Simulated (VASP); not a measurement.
# SrFeO3 under changes of volume

One of the cells (11.450 Å³/atom); the others are scaled copies at fixed shape and fractional positions:

```
Sr Fe O
1.0
     3.85417    0.00000    0.00000
     0.00000    3.85417    0.00000
     0.00000    0.00000    3.85417
Sr Fe O
1 1 3
Direct
  0.00000 0.00000 0.00000
  0.50000 0.50000 0.50000
  0.50000 0.50000 0.00000
  0.50000 0.00000 0.50000
  0.00000 0.50000 0.50000
```

The cell is a database's computed one.

```yaml
Program: VASP 6.6.1
Functional: PBEsol
Potentials_or_basis: VASP PAW PBE potentials, release 64 (Sr_sv, Fe, O)
Cutoff: 520 eV
k_mesh: 7 × 7 × 7
Occupations: fermi-dirac, width 0.05 eV
Spin: collinear spin, ferromagnetic start
Starting_moments: "[0.0, 3.0, 0.0, 0.0, 0.0] μB"
```

```tsv
volume (Å³/atom)	energy over the lowest point (meV/atom)	pressure (GPa)	moment (μB per cell)
10.552	?	?	?
10.777	0.00	1.3	3.20
11.001	0.46	-2.3	3.23
11.450	14.82	-7.1	3.53
11.675	25.02	-8.9	3.72
11.899	38.26	-11.1	3.78
```

Problem. What does the run at 10.552 Å³/atom give?

Solution. Energy over the lowest point 5.02 meV/atom; pressure 5.3 GPa; moment 3.15 μB per cell.

Worked out: A Birch-Murnaghan fit of order 3 (a polynomial in V^(-2/3)) to the other rows has its minimum at 10.86 Å³/atom with B0 = V·E''(V) = 182 GPa (rough, since the energies scatter). It gives 4.98 meV/atom at 10.552 Å³/atom, against the run's 5.02, and -dE/dV = 6.0 GPa, against 5.3. A parabola through the other rows of the moment, of slope 0.45 μB per Å³/atom there, extrapolates to 3.06 μB, against the run's 3.15.

Energies are extrapolated to zero smearing.

Caveats: the PAW data sets were made with another functional, which shifts forces and pressure a little; a cell with one magnetic atom can't hold antiferromagnetic order, which such compounds often take.

Time and hardware: 6 timed runs behind this (PBEsol equation of state; inputs of 5 atoms) took 24 to 38 s of wall time each (median 28 s), on 2 MPI ranks of AMD EPYC 9R45 (Zen 5). Launch command: `mpirun -np 2 vasp_std > vasp.out`. The hosts were shared, so the times are rough.
